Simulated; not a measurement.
The system is GdZn.

```
CELL_PARAMETERS angstrom
3.61800 0.00000 0.00000
0.00000 3.61800 0.00000
0.00000 0.00000 3.61800
ATOMIC_POSITIONS crystal
Gd 0.00000 0.00000 0.00000
Zn 0.50000 0.50000 0.50000
```

Base run:

| Quantity | Value |
| --- | --- |
| Program | unnamed code |
| Functional | PBEsol |
| Potentials or basis | all-electron LAPW, non-relativistic |
| Cutoff | 196 eV |
| Density cutoff | 783 eV |
| Basis error allowed | 0.001 eV/atom |
| k mesh | 7 × 7 × 7 |
| Occupations | fermi-dirac, width 0.05 eV |
| Spin | collinear spin, ferromagnetic start |
| Starting moments | [7.0, 0.0] μB |

Its results: pressure 2.2 GPa; net moment 6.55 μB per cell; site moments Gd +6.49; Zn +0.00 μB.

The run is repeated on the same cell with these changes: potentials or basis from all-electron LAPW, non-relativistic to all-electron LAPW, scalar-relativistic; k mesh from 7 × 7 × 7 to 5 × 5 × 5. What comes out?

Pressure -3.7 GPa; net moment 7.58 μB per cell; site moments Gd +7.28; Zn +0.08 μB.

Caveats: an open f shell can end in a state above the lowest; relativity is left out, which matters for the heavier elements (some runs); the k mesh is thin for a metal, which can move the energy by tens of meV per atom (some runs).

Not every run made on this cell is shown here.

Time and hardware: of two timed runs behind this (PBEsol band structure; inputs of 2 atoms), the shorter took 44 s of wall time and the longer 54 s, on 2 threads of Intel Xeon at 2.5 GHz (Skylake/Cascade Lake). Launch command: `dft run input.yaml --threads 2 --pin off --max-ram 6144MiB --backend cpu --events-out ev --progress --plain --runs-dir out`. The hosts were shared with other jobs. The program was a development build.
